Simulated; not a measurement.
## MgO: B on a Mg site

All numbers are calculated (PBEsol, collinear spin where a state has unpaired electrons to hold, no spin-orbit coupling; PAW set soft_2, 420 eV, k-mesh 2×2×2 shifted by half a step), not measured.

The relaxed host crystal (Kohn–Sham gap 4.62 eV over the whole zone):

```yaml
crystal:
  lattice:
    - [0.00000, 2.10702, 2.10702]
    - [2.10702, 0.00000, 2.10702]
    - [2.10702, 2.10702, 0.00000]
  atoms:
    - { symbol: Mg, position: [0.00000, 0.00000, 0.00000] }
    - { symbol: O, position: [0.50000, 0.50000, 0.50000] }
```

Supercell of 32 atoms, rows of the matrix [[1,-3,1],[1,1,1],[-3,1,1]] times the cell vectors; B on a Mg site at (0.000, 0.000, 0.000) in fractions of the cell above. Atoms are relaxed at the host's cell; charged cells sit in a uniform background.

The defect was relaxed in the charges +1, 0. Distances from the B atom (Å), by shell of the perfect crystal:

| shell | perfect crystal | state A | state B |
| --- | --- | --- | --- |
| 6 O | 2.11 | 1.87 | 2.08 |

| state | moment of the cell (μB) | moment on B (μB) | gap of the cell on the mesh (eV) | carriers |
| --- | --- | --- | --- | --- |
| A | 0.00 | 0.00 | 5.29 | none in the bands |
| B | 1.00 | 0.40 | 0.68 | none in the bands |

On this mesh the host's own supercell has a gap of 6.07 eV.

Problem. Which state has which charge?

Solution. A has charge +1; B has charge 0.

Formation energy of the neutral defect: 7.76 eV, taking atoms from and to the elements' standard states (no corrections for gases), so it belongs to those chemical potentials alone.

Relaxed cell at charge 0:

```
MgO B_Mg charge 0
1.0
    -4.2140    4.2140   -4.2140
     4.2140    4.2140    4.2140
     4.2140   -4.2140   -4.2140
B Mg O
1 15 16
Direct
  0.2500 0.7500 0.0000
  0.0017 0.9983 0.0000
  0.4983 0.7500 0.7517
  0.7500 0.2500 0.0000
  0.2500 0.9983 0.7517
  0.4983 0.5017 0.0000
  0.0017 0.2534 0.7517
  0.7500 0.7500 0.5000
  0.4983 0.9983 0.4966
  0.7534 0.5017 0.7517
  0.0017 0.7500 0.2483
  0.2500 0.2500 0.5000
  0.0017 0.5017 0.5034
  0.7466 0.9983 0.2483
  0.4983 0.2466 0.2483
  0.2500 0.5017 0.2483
  0.2500 0.5030 0.7530
  0.0030 0.7500 0.7530
  0.5000 0.5000 0.5000
  0.7500 0.0000 0.7500
  0.2500 0.7500 0.5000
  0.5000 0.2500 0.7500
  0.0000 0.0000 0.5000
  0.7500 0.5000 0.2500
  0.4970 0.7500 0.2470
  0.7500 0.2500 0.5000
  0.0030 0.5030 0.0000
  0.2500 0.9970 0.2470
  0.0000 0.2500 0.2500
  0.7500 0.7500 0.0000
  0.4970 0.9970 0.0000
  0.2500 0.2500 0.0000
```

Caveats: semilocal functionals make gaps too small, which shifts levels too; small supercell, so energies and levels can be off by tenths of an eV; the atoms kept the symmetry of the start, so a distorted state could lie lower; B is far smaller than the atom it replaces and is held at the site's centre by symmetry, which is probably a saddle, so distances and energy may not be the defect's.

Cost: 6 of the runs behind this took 0.63 to 14 s of wall time each (median 2.8 s), on 8 threads of Arm Neoverse V1. Of these: PBEsol single point (32 atoms), 1.4 s; PBEsol cell relaxation (2 atoms), 1.5 s; PBEsol phonon run, 4 s; PBEsol relaxation (2 runs, 32 atoms), 8.4 to 14 s each. Launch command: `dft run input.yaml --threads 8 --pin off --max-ram 16384MiB --backend cpu --events-out ev --progress --plain --runs-dir out`. Each time covers all that its run computed. The machines were shared with other jobs. The program was a development build.
